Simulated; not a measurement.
# VOF3: a single-point run

Aim: the field gradients at the nuclei of VOF3, from a sound single-point run.

Method: DFT, PBE, plane-wave PAW, default files, scalar-relativistic.

## (1) The starting structure

Symmetry: P2_1/c, No. 14, monoclinic system. The conventional cell has a = 4.602 Å, b = 4.827 Å, c = 12.840 Å, α = 90.00°, β = 110.33°, γ = 90.00°. Around V (site symmetry 1) lie 2 O at 1.65 to 2.13 Å and 3 F at 1.76 to 1.87 Å. O (site symmetry 1) has 2 V at 1.65 to 2.13 Å as nearest neighbours. F (site symmetry 1) has 1 V at 1.77 Å as nearest neighbours. F (site symmetry 1) has 1 V at 1.76 Å as nearest neighbours. F (site symmetry 1) has 1 V at 1.87 Å as nearest neighbours.

As a file:

```
V O F
1.0
     4.60213    0.00000    0.00000
     0.00000    4.82735    0.00000
    -4.46078    0.00000   12.04062
V O F
4 4 12
Cartesian
  2.4492 0.9650 2.1821
  -0.0775 3.3787 3.8382
  0.2188 1.4487 8.2024
  -2.3079 3.8623 9.8585
  -1.1787 2.1664 3.6516
  3.5504 4.5801 2.3688
  -3.4091 0.2473 9.6719
  1.3200 2.6609 8.3891
  -0.8994 4.4817 4.9455
  3.2711 2.0680 1.0748
  -1.1882 4.4360 11.0825
  -1.1492 4.3855 8.4894
  -0.9398 1.9718 9.5715
  -0.9009 2.0223 6.9784
  1.0422 2.8051 5.0622
  1.0812 2.8555 2.4691
  1.2905 0.4419 3.5512
  1.3295 0.3914 0.9581
  -3.1298 2.7593 10.9658
  1.0407 0.3456 7.0951
```

## (2) Running it

Input file input.yaml:

```yaml
crystal:
  lattice:
    - [4.602134, 0.0, 0.0]
    - [0.0, 4.827354, 0.0]
    - [-4.460784, 0.0, 12.04062]
  atoms:
    - { symbol: V, position: [0.707856, 0.199908, 0.181229] }
    - { symbol: V, position: [0.292144, 0.699908, 0.318771] }
    - { symbol: V, position: [0.707856, 0.300092, 0.681229] }
    - { symbol: V, position: [0.292144, 0.800092, 0.818771] }
    - { symbol: O, position: [0.037836, 0.448778, 0.30327] }
    - { symbol: O, position: [0.962164, 0.948778, 0.19673] }
    - { symbol: O, position: [0.037836, 0.051222, 0.80327] }
    - { symbol: O, position: [0.962164, 0.551222, 0.69673] }
    - { symbol: F, position: [0.202691, 0.928401, 0.410733] }
    - { symbol: F, position: [0.797309, 0.428401, 0.089267] }
    - { symbol: F, position: [0.633979, 0.918925, 0.920429] }
    - { symbol: F, position: [0.433699, 0.908468, 0.705064] }
    - { symbol: F, position: [0.566301, 0.408468, 0.794936] }
    - { symbol: F, position: [0.366021, 0.418925, 0.579571] }
    - { symbol: F, position: [0.633979, 0.581075, 0.420429] }
    - { symbol: F, position: [0.433699, 0.591532, 0.205064] }
    - { symbol: F, position: [0.566301, 0.091532, 0.294936] }
    - { symbol: F, position: [0.366021, 0.081075, 0.079571] }
    - { symbol: F, position: [0.202691, 0.571599, 0.910733] }
    - { symbol: F, position: [0.797309, 0.071599, 0.589267] }
kpoints:
  mp_grid: { grid: [6, 5, 2] }
scf:
  occupations: { method: fermi_dirac, width: 0.02 }
  max_iter: 100
hamiltonian:
  xc: pbe
  pseudopotentials: { kind: paw }
output:
  forces: true
  stress: true
  populations: true
  efg:
    quadrupole_moments_barn: { V: -0.052, O: -0.02558 }
    contact_densities: true
basis:
  ecutrho_ratio: 2
```

Launch:

```
dft run input.yaml --threads 1 --pin off --max-ram 2560MiB --backend cpu --events-out ev --progress --plain --runs-dir out
```

**Question.** How will this run end, and is anything wrong with its input?

The program finished normally, with warnings (cutoff below recommended). Its log warns: «basis.ecutrho_ratio = 2 (ecutrho = 840 eV) is below the records' recommended 1680 eV»

In the input, basis.ecutrho_ratio is 2. The density cutoff must be at least four times the energy cutoff of the waves.

To check: delete basis.ecutrho_ratio (the default then holds).

Timing: of two timed runs behind this (inputs of 20 atoms), the shorter took 63 s of wall time and the longer 2 min, on one thread of Arm Neoverse V1. The hosts were shared, so the times are rough. The program was a development build.
